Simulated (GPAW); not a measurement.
Crystal: HfS2.

```
CELL_PARAMETERS angstrom
3.63966 0.00000 0.00000
-1.81983 3.15204 0.00000
0.00000 0.00000 6.05556
ATOMIC_POSITIONS crystal
Hf 0.00000 0.00000 0.00000
S 0.33333 0.66667 0.23605
S 0.66667 0.33333 0.76395
```

The cell is a database's computed one.

Base run:

- Program: GPAW 26.7.0
- Functional: PBEsol
- Potentials or basis: PAW data sets generated in the run's folder for this functional
- Cutoff: 600 eV
- Basis: pw
- k mesh: 8 × 8 × 5
- Occupations: fermi-dirac, width 0.05 eV
- Spin: no spin polarisation

Its results: band gap on the k mesh 1.12 eV, indirect (least direct gap 1.84 eV); pressure -1.3 GPa; largest force 0.021 eV/Å.

Task: The run is repeated on the same cell with these changes: hubbard terms from none to Hf d U = 1 eV. What comes out?

Result: Band gap on the k mesh 1.28 eV, indirect (least direct gap 2.01 eV); pressure -0.1 GPa; largest force 0.142 eV/Å.

The U term pushes filled and empty states of the shell apart.

Caveats: spin-orbit coupling is left out, which moves the levels of the heavy elements; this functional lacks dispersion, which binds the layers, so the pressure and a relaxed spacing across them are unreliable.

Wall time of the runs with 3 atoms in the input: PBEsol band structure, 3.7 min; PBEsol+U band structure, 4 min. They ran on one thread of Intel Xeon at 2.5 GHz (Skylake/Cascade Lake). The times give a sense of scale, and aren't a controlled comparison. The hosts were shared, so the times are rough.
